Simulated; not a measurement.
ZrS3 (P2_1/m)

The calculation used DFT PBEsol, scalar-relativistic, plane waves, PAW.

Settings: cutoff 420 eV, Γ-centred mesh 6×8×4 on the computed 8-atom cell, Gaussian smearing of 0.02 eV; no spin polarisation.

The structure is relaxed at this level of theory with its symmetry kept. Whether it is the stable form of this composition wasn't checked.

```
CELL_PARAMETERS angstrom
5.08011 0.00000 0.01205
0.00000 3.60162 0.00000
-1.14443 0.00000 9.01806
ATOMIC_POSITIONS crystal
Zr 0.28368 0.75000 0.65246
Zr 0.71632 0.25000 0.34754
S 0.88257 0.75000 0.17524
S 0.11743 0.25000 0.82476
S 0.23791 0.25000 0.44546
S 0.76209 0.75000 0.55454
S 0.52672 0.25000 0.82458
S 0.47328 0.75000 0.17542
```

| Quantity | Value |
| --- | --- |
| Space group | P2_1/m (No. 11) |
| Volume per atom | 20.63 Å³ |
| Formation energy from the elements' standard states (uncorrected) | -1.295 eV/atom |
| Kohn–Sham band gap | 0.92 eV, indirect from (0.193, 0.000, -0.026) to B |
| Löwdin character of the top 1 eV of the valence band | S 3p 79 %, Zr 4d 18 % |
| Löwdin character of the lowest 1 eV of the conduction band | Zr 4d 47 %, S 3p 43 %, unprojected 5 % |
| Electron masses at the edge by Cartesian direction of the standard setting (m_e; degenerate bands sorted by energy; no spin-orbit coupling) | x: 0.91; y: 0.35; z: 2.7 |
| Hole masses at the edge by Cartesian direction of the standard setting (m_e; degenerate bands sorted by energy; no spin-orbit coupling) | x: 1.3; y: 0.29; z: 3.1 |
| Bader charges (e) | Zr (2 in the cell) 1.97, S (2 in the cell) -0.46, S (2 in the cell) -1.05, S (2 in the cell) -0.46 |

Each cell of ZrS3 holds layers, and where no dispersion correction was added their binding is poorly described.

Run times: 9 of the runs behind this (inputs of 2 to 32 atoms) took 1.2 s to 1.8 min of wall time each (median 76 s), on 2 to 8 threads of Arm Neoverse V1 or Arm Neoverse V2 (where recorded). For example: PBEsol fixed-volume relaxation (4 runs), 76 to 80 s each on 2 threads; PBEsol single point, 94 s on 2 threads; PBEsol cell relaxation, 1.8 min on 2 threads. Each time covers all that its run computed. Some hosts were shared, and the program was a development build.
